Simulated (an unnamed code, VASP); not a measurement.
# TaN, level by level in two programs

```
CELL_PARAMETERS angstrom
5.19100 0.00000 0.00000
-2.59550 4.49554 0.00000
0.00000 0.00000 2.90800
ATOMIC_POSITIONS crystal
Ta 0.66667 0.33333 0.50000
Ta 0.33333 0.66667 0.50000
Ta 0.00000 0.00000 0.00000
N 0.00000 0.50000 0.00000
N 0.50000 0.50000 0.00000
N 0.50000 0.00000 0.00000
```

Single points on this cell with VASP 6.6.1 and the unnamed code. Each row is one pair of runs. Alike in all rows: spin: off; k mesh: 6 × 6 × 9; smearing: fermi-dirac, width 0.05 eV; VASP's potentials, cutoff: VASP PAW PBE potentials, release 64 (Ta_pv, N), 520 eV.

```tsv
level	unnamed code's potentials, cutoff	gap on the k mesh at the Fermi level (eV), VASP	gap on the k mesh at the Fermi level (eV), the unnamed code	pressure (GPa), VASP	pressure (GPa), the unnamed code	largest component of the traceless stress (GPa), VASP	largest component of the traceless stress (GPa), the unnamed code
PBE	unnamed-code PAW, 420 eV	none	none	10.5	9.6	1.82	1.60
PBE	unnamed-code PAW earlier set, 900 eV	none	none	10.5	9.8	1.82	1.58
PBE	JTH PAW, 1320 eV	none	none	10.5	9.9	1.82	1.81
PBE	SPMS NC, 1034 eV	none	none	10.5	9.2	1.82	1.44
PBE	PseudoDojo standard (PBE files), 1143 eV	none	none	10.5	9.1	1.82	1.35
PBE	PseudoDojo stringent (PBE files), 1796 eV	none	none	10.5	9.1	1.82	1.44
PBE	unnamed-code NC, 1240 eV	none	none	10.5	9.9	1.82	1.57
```

Pressure (GPa): the two programs differ by at most 1.41; largest component of the traceless stress (GPa): the two programs differ by at most 0.462.

A gap of «none» marks a metal or a gap that the smearing closes.

Caveats: the pressure holds a Pulay correction of +0.5 GPa for the finite cutoff (unnamed code).

Wall times: PBE single point in the unnamed code (7 runs), 1.9 to 32 s each on 2 threads. They ran on various Arm Neoverse and Intel Xeon processors. The hosts were shared with other jobs. The unnamed code was a development build.
